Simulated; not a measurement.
The system is KMnF3.

```
CELL_PARAMETERS angstrom
4.18930 0.00000 0.00000
0.00000 4.18930 0.00000
0.00000 0.00000 4.18930
ATOMIC_POSITIONS crystal
Mn 0.00000 0.00000 0.00000
K 0.50000 0.50000 0.50000
F 0.00000 0.00000 0.50000
F 0.00000 0.50000 0.00000
F 0.50000 0.00000 0.00000
```

Base run:

* Program: an electronic-structure code
* Functional: r2SCAN
* Potentials or basis: all-electron LAPW, scalar-relativistic
* Cutoff: 349 eV (chosen from the basis error)
* Basis error allowed: 0.002 eV/atom
* k mesh: 6 × 6 × 6
* Occupations: fermi-dirac, width 0.05 eV
* Spin: collinear spin, ferromagnetic start
* Starting moments: [4.0, 0.0, 0.0, 0.0, 0.0] μB

Its results: band gap on the k mesh 2.03 eV, indirect (least direct gap 3.44 eV); pressure -0.3 GPa; net moment 5.00 μB per cell; site moments Mn +4.54; K -0.00; F +0.07 μB.

Q: The run is repeated on the same cell with these changes: functional from r2SCAN to LDA. What comes out?

A: Band gap on the k mesh 0.88 eV, indirect (least direct gap 1.64 eV); pressure -4.6 GPa; net moment 5.00 μB per cell; site moments Mn +4.44; K +0.00; F +0.09 μB.

r2SCAN gives the wider gap, since meta-GGAs in the generalised Kohn-Sham scheme recover part of the derivative discontinuity.

Caveats: a cell with one magnetic atom can't hold antiferromagnetic order, which such compounds often take.

Wall-clock times with 5 atoms in the input: LDA band structure, 10 s; r2SCAN band structure, 16 s. They ran on 4 threads of Intel Xeon 6975P-C (Granite Rapids). Launch command: `dft run input.yaml --threads 4 --pin off --max-ram 14336MiB --backend cpu --events-out ev --progress --plain --runs-dir out`. Each time covers all that its run computed. The hosts were shared, so the times are rough. The program was a development build.
